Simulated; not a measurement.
A plane-wave DFT run (scalar-relativistic PAW potentials unless the input names others): input and command.

```yaml
crystal:
  lattice:
    - [3.010586246, 0.0, 0.0]
    - [0.0, 3.010586246, 0.0]
    - [0.0, 0.0, 3.3487927821]
  atoms:
    - { symbol: Mn, position: [0.0, 0.0, 0.0], spin: 4.28 }
    - { symbol: Pd, position: [0.5, 0.5, 0.5], spin: 0.41 }
basis:
  ecutwfc: 420
kpoints:
  mp_grid: { grid: [14, 14, 12] }
hamiltonian:
  xc: pbe
scf:
  occupations: { method: methfessel_paxton, width: 1.0 }
  max_iter: 60
output:
  forces: true
  eigenvalues: true
  stress: true
magnetization:
  spin_polarized: true
```

```bash
dft run input.yaml --threads 1 --pin off --max-ram 2560MiB --backend cpu --events-out ev --progress --plain --runs-dir out
```

Abridged log:
```
band count auto-derived: 25 (N_el = 33.0; filled up to band 17; 23 by the electrons, moments and atoms)
Pseudopotentials: kind: paw
Pseudopotential: Mn, paw, valence charge 15, recommended cutoff 420 eV (normal)
Pseudopotential: Pd, paw, valence charge 18, recommended cutoff 420 eV (normal)
Functional definition: PBE
Crystal: 2 atoms, lattice volume = 30.352 Å³
Basis set: ecut = 420 eV, 595 PW (Γ), exchange–correlation on 48×48×48 points (8 copies of the dense FFT grid, shifted against one another)
Bands: 25, of which v1, the nominal top of the filled ones, is band 17 counted from 1 (16 counted from 0)
Symmetry: 16 space group operations
Space group: P4/mmm (ITA 123), of the structure as read, at distance tolerance 3.1e-5 Å
Magnetic group: BNS 123.339 (UNI 999), of the structure as read, at distance tolerance 3.1e-5 Å
k-points: 252 of 2352
Initial density: superposition of atomic densities (chi_scale 0.1, normalization cell)
Starting moments: Σ|m| = 4.69 μB on 2 of 2 sites
Initial wavefunctions: pseudopotential atomic-orbital guess
Functional: x = pbe(κ = 0.804, μ = 0.21951497), c = pbe(β = 0.06672455)
SCF iter   1: F=—  HF=-10877.703186 eV  |F-HF|=—  |Δ(HF+E_count)|=         —  Δρ=3.34e-1 (↑1.68e-1 ↓3.34e-1) dr2=9.71e1  dr2_m=4.41e0  M=2.700 μB ∫|m|=2.710 μB  β_m=0.30  ethr=3.10e-3  ⟨swp⟩=4.9  Hψ=47059  notcnv=0
SCF iter   2: F=—  HF=-10873.616361 eV  |F-HF|=—  |Δ(HF+E_count)|=    4.09e0  S|Δr|=    0.00e0  Δρ=1.56e-1 (↑1.56e-1 ↓9.56e-2) dr2=1.56e1  dr2_m=5.03e-1  M=3.563 μB ∫|m|=3.578 μB  β_m=0.30  ethr=3.10e-3  ⟨swp⟩=2.2  Hψ=28853  notcnv=0  defer=554
SCF iter   3: F=—  HF=-10871.785159 eV  |F-HF|=—  |Δ(HF+E_count)|=    1.83e0  S|Δr|=    0.00e0  Δρ=5.41e-2 (↑3.09e-2 ↓5.41e-2) dr2=7.06e-1  dr2_m=3.30e-1  M=4.303 μB ∫|m|=4.320 μB  β_m=0.30  ethr=3.10e-3  ⟨swp⟩=2.0  Hψ=26713  notcnv=0  defer=524
SCF iter   4: F=—  HF=-10871.809608 eV  |F-HF|=—  |Δ(HF+E_count)|=   2.44e-2  S|Δr|=    0.00e0  Δρ=3.67e-2 (↑2.42e-2 ↓3.67e-2) dr2=1.24e-1  dr2_m=2.25e-1  M=4.367 μB ∫|m|=4.394 μB  β_m=0.30  ethr=2.14e-3  ⟨swp⟩=1.0  Hψ=15904  notcnv=0  defer=519
SCF iter   5: F=—  HF=-10871.868449 eV  |F-HF|=—  |Δ(HF+E_count)|=   5.88e-2  S|Δr|=    0.00e0  Δρ=2.44e-2 (↑2.44e-2 ↓2.36e-2) dr2=7.79e-3  dr2_m=1.57e-1  M=4.413 μB ∫|m|=4.448 μB  β_m=1.00  ethr=3.76e-4  ⟨swp⟩=2.5  Hψ=20605  notcnv=0  defer=519
SCF iter   6: F=—  HF=-10871.880534 eV  |F-HF|=—  |Δ(HF+E_count)|=   1.21e-2  S|Δr|=    0.00e0  Δρ=6.54e-3 (↑5.02e-3 ↓6.54e-3) dr2=1.25e-2  dr2_m=7.69e-3  M=4.477 μB ∫|m|=4.535 μB  β_m=0.30  ethr=2.36e-5  ⟨swp⟩=2.0  Hψ=22160  notcnv=0  defer=517
SCF iter   7: F=—  HF=-10871.915045 eV  |F-HF|=—  |Δ(HF+E_count)|=   3.45e-2  S|Δr|=    0.00e0  Δρ=5.72e-3 (↑3.56e-3 ↓5.72e-3) dr2=5.14e-3  dr2_m=5.54e-3  M=4.489 μB ∫|m|=4.550 μB  β_m=0.30  ethr=2.36e-5  ⟨swp⟩=1.5  Hψ=15787  notcnv=0  defer=517
Mixer restart at iter 7: flushing history
spin-set hold released at iteration 7 (site moments contracting): the magnetisation degrees of freedom join the quasi-Newton model from the next iteration; the mixer history was flushed
SCF iter   8: F=—  HF=-10871.933463 eV  |F-HF|=—  |Δ(HF+E_count)|=   1.84e-2  S|Δr|=    0.00e0  Δρ=5.56e-3 (↑5.56e-3 ↓3.14e-3) dr2=6.28e-3  dr2_m=4.28e-3  M=4.495 μB ∫|m|=4.560 μB  β_m=0.52  ethr=1.56e-5  ⟨swp⟩=2.1  Hψ=16348  notcnv=0  defer=517
SCF iter   9: F=—  HF=-10871.953810 eV  |F-HF|=—  |Δ(HF+E_count)|=   2.03e-2  S|Δr|=    0.00e0  Δρ=8.66e-3 (↑3.35e-3 ↓8.66e-3) dr2=5.25e-2  dr2_m=2.91e-3  M=4.513 μB ∫|m|=4.579 μB  β_m=0.52  ethr=1.56e-5  ⟨swp⟩=2.0  Hψ=21274  notcnv=0  defer=516
SCF iter  10: F=—  HF=-10871.951972 eV  |F-HF|=—  |Δ(HF+E_count)|=   1.84e-3  S|Δr|=    0.00e0  Δρ=1.18e-3 (↑9.38e-4 ↓1.18e-3) dr2=2.71e-5  dr2_m=3.09e-4  M=4.525 μB ∫|m|=4.598 μB  β_m=0.76  ethr=1.56e-5  ⟨swp⟩=2.2  Hψ=19472  notcnv=0  defer=515
SCF iter  11: F=—  HF=-10871.952292 eV  |F-HF|=—  |Δ(HF+E_count)|=   3.19e-4  S|Δr|=    0.00e0  Δρ=5.88e-4 (↑5.88e-4 ↓2.51e-4) dr2=1.57e-4  dr2_m=9.37e-6  M=4.526 μB ∫|m|=4.600 μB  β_m=0.56  ethr=8.22e-8  ⟨swp⟩=2.0  Hψ=22556  notcnv=0  defer=515
SCF iter  12: F=—  HF=-10871.952253 eV  |F-HF|=—  |Δ(HF+E_count)|=   3.86e-5  S|Δr|=    0.00e0  Δρ=1.57e-4 (↑8.02e-5 ↓1.57e-4) dr2=2.00e-5  dr2_m=9.57e-7  M=4.526 μB ∫|m|=4.600 μB  β_m=0.46  ethr=8.22e-8  ⟨swp⟩=2.0  Hψ=21578  notcnv=0  defer=515
SCF iter  13: F=—  HF=-10871.952251 eV  |F-HF|=—  |Δ(HF+E_count)|=   2.19e-6  S|Δr|=    0.00e0  Δρ=2.30e-5 (↑1.45e-5 ↓2.30e-5) dr2=1.02e-7  dr2_m=8.67e-8  M=4.526 μB ∫|m|=4.600 μB  β_m=0.73  ethr=6.07e-8  ⟨swp⟩=2.0  Hψ=14784  notcnv=0  defer=515
SCF iter  14: F=-10871.952251 eV  HF=-10871.952251 eV  |F-HF|=4.91e-10  |Δ(HF+E_count)|=   9.92e-8  S|Δr|=    0.00e0  Δρ=5.65e-6 (↑5.65e-6 ↓3.83e-6) dr2=2.68e-9  dr2_m=5.67e-9  M=4.526 μB ∫|m|=4.600 μB  ethr=3.03e-10  ⟨swp⟩=9.2  Hψ=50102  notcnv=0
SCF 1 converged in 14 iterations: F = -10871.952251 eV  dr2 = 2.68e-9
this state was not tested for a lower state beside it, because cold or Methfessel-Paxton smearing, or corrected tetrahedra, fill the levels in a way that the test cannot read (fill_not_monotonic; see scf.lower_state_search)
SCF converged after 14 iterations
Magnetization: 4.5261 μB (18.7631 up, 14.2369 down)
Absolute magnetization: 4.6006 μB (∫|ρ↑−ρ↓|, with the PAW one-centre terms)
Spin contamination: 0.0935 ħ² per cell (⟨S²⟩ above its minimum at these occupations)
Per-site moments (μB) at R_I (Å): [(4.00902649, 1.11721404), (0.38406214, 1.11721404)]
Free energy (F): -10871.952251 eV
Harris-Foulkes:  -10871.952251 eV  (|F-HF|=4.91e-10)
Internal energy: -10872.172859 eV  (E = F + TS)
E sigma→0 (E₀):  -10872.007403 eV
Entropy (-TS):   0.220608 eV (110.304 meV/atom)
Fermi energy:    17.022941 eV
Step filling:    the computed levels leave a gap of 0.0026 eV = 0.0 smearing widths at the electron count; against every level under it full and every level over it empty, smearing changes F+E_penalty+E_count by +71.193 meV and its σ→0 estimate by +16.041 meV
--- Forces (eV/Å), atoms counted from 1 ---
  atom   1  Mn     0.00000000     0.00000000     0.00000000
  atom   2  Pd     0.00000000     0.00000000     0.00000000
--- Stress (GPa, compression-positive) ---
        0.336206       0.000000       0.000000
        0.000000       0.336206       0.000000
        0.000000       0.000000      -0.500077
  P = ⅓ Tr σ = 0.0574 GPa (0.574 kbar)
```

What should be changed?

The fault is a smearing of electronvolts (scf.occupations: {"method": "gaussian", "width": 0.1} → {"method": "methfessel_paxton", "width": 1.0}, the first being the value of the sound run). Setting it back cures it. The run converged all the same, with an energy at zero smearing 8.34 meV/atom above the reference's, pressure 0.06 GPa, largest force 0.000 eV/Å, no gap on the mesh, so convergence alone doesn't show that an input is right. A reference run on usual settings, whose relaxation ended at this geometry, converged, and the end of its own relaxation has pressure 0.01 GPa, largest force 0.000 eV/Å, no gap on the mesh.

It took 72 s on 1 thread of Intel(R) Xeon(R) Processor @ 2.50GHz (Skylake/Cascade Lake), on a shared host, peak memory 0.56 GiB.